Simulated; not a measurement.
**ScCd: a sweep of one setting**

```
CELL_PARAMETERS angstrom
3.52626 0.00000 0.00000
0.00000 3.52626 0.00000
0.00000 0.00000 3.52626
ATOMIC_POSITIONS crystal
Sc 0.50000 0.50000 0.50000
Cd 0.00000 0.00000 0.00000
```

Atoms are numbered in the order listed.

The cell is the one relaxed in the Materials Project (mp-1211), not relaxed further here; entries there can be hypothetical.

Spin polarisation is left out, and whether a magnetic state lies lower isn't shown here.

All numbers below come from DFT, r2SCAN, all-electron LAPW, scalar-relativistic.

Settings: a Γ-centred 9×9×9 k mesh, Fermi–Dirac smearing of 0.05 eV, basis error target 0.5 meV/atom, no spin polarisation. One setting is then changed at a time.

```json
{"basis error target (meV/atom)": "0.5 (base)", "free energy less the base's (meV/atom)": "0.0", "P (GPa)": "-0.23", "cutoff chosen (eV)": "215"}
{"basis error target (meV/atom)": "3", "free energy less the base's (meV/atom)": "?", "P (GPa)": "-0.22", "cutoff chosen (eV)": "175"}
{"basis error target (meV/atom)": "10", "free energy less the base's (meV/atom)": "?", "P (GPa)": "-0.21", "cutoff chosen (eV)": "150"}
{"basis error target (meV/atom)": "30", "free energy less the base's (meV/atom)": "5.0", "P (GPa)": "-0.18", "cutoff chosen (eV)": "129"}
{"basis error target (meV/atom)": "0.1", "free energy less the base's (meV/atom)": "-0.1", "P (GPa)": "-0.23", "cutoff chosen (eV)": "253"}
```

Problem. Give the missing entry: row "3", column "free energy less the base's (meV/atom)".

Solution. 0.5.

Problem. Fill in "free energy less the base's (meV/atom)" for the row "10".

Solution. 1.7.

Cost: 5 timed runs behind this (inputs of 2 atoms) needed 5.1 to 16 s of wall time each (median 6.8 s), on one thread (processor not recorded). The program was a development build.
